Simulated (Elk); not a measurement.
**TiAu: near-edge spectrum at the Ti L2,3 edge**

```
Ti Au
1.0
     3.27894    0.00000    0.00000
     0.00000    3.27894    0.00000
     0.00000    0.00000    3.27894
Ti Au
1 1
Direct
  0.50000 0.50000 0.50000
  0.00000 0.00000 0.00000
```

Atoms are numbered in the order listed.

Structure from Materials Project entry mp-11259 (possibly hypothetical), not relaxed further.

All numbers below come from Elk 11.2.3 with local patches, DFT, PBE, all-electron APW+lo, Dirac cores, scalar-relativistic bands with second-variational spin-orbit coupling.

Numerical set-up: a Γ-centred 9×9×9 k mesh, Fermi–Dirac smearing of 0.272 eV, R·Kmax = 8 on the mean sphere radius, lmax = 10, spin-polarised from start moments Ti1 up (the moments died away, and the run ended non-magnetic); no run of a second program bears this one out, and levels, gaps and moments can depend on Elk's basis and start; Elk's second-variational spin–orbit coupling lacks p1/2 local orbitals, so p splittings of heavy atoms come out low, by 10 to 20 %.

The Ti 2p shell is put among the bands by a local orbital, and Im ε is summed over dipole transitions between independent particles: no core hole and no many-body shifts, Lorentzian width 0.27 eV, then smoothed by a Gaussian of σ = 0.45 eV. The mean is that of the xx, yy and zz components. Energies count from the threshold (the core level to the lowest empty state), 437 eV on the Kohn–Sham scale; measured edges lie higher. Transitions from the deeper spin–orbit partner start 5.7 eV higher, and overlap the range shown. Heights depend on the basis, and the smearing of the occupations adds weight just under the threshold. Peak positions grow less certain, by 1 to 2 eV, past some 12 eV over an onset, and fine ripples come from the finite k mesh.

Intensity scaled to 100 at the maximum of the mean:

```tsv
E − threshold (eV)	mean
-1.4	7
-0.8	15
-0.3	35
0.3	63
0.8	85
1.4	99
1.9	93
2.5	67
3.0	48
3.6	35
4.1	26
4.7	25
5.2	31
5.8	43
6.3	53
6.9	60
7.4	63
8.0	51
8.5	38
9.1	29
9.6	24
10.2	21
10.7	20
11.3	19
11.8	18
12.4	17
12.9	18
13.5	18
14.0	18
14.6	17
15.1	16
15.7	13
16.2	11
16.8	11
17.3	11
17.9	12
```

List the distinct peaks of the mean spectrum (prominence of 5 units or more within this range), on the full energy grid.

1.5 eV (100), 7.3 eV (63).

The Elk run behind this (2 atoms in its input) took 18 min (wall time) on one thread (processor not recorded). Launch command: `OMP_NUM_THREADS=1 elk`.
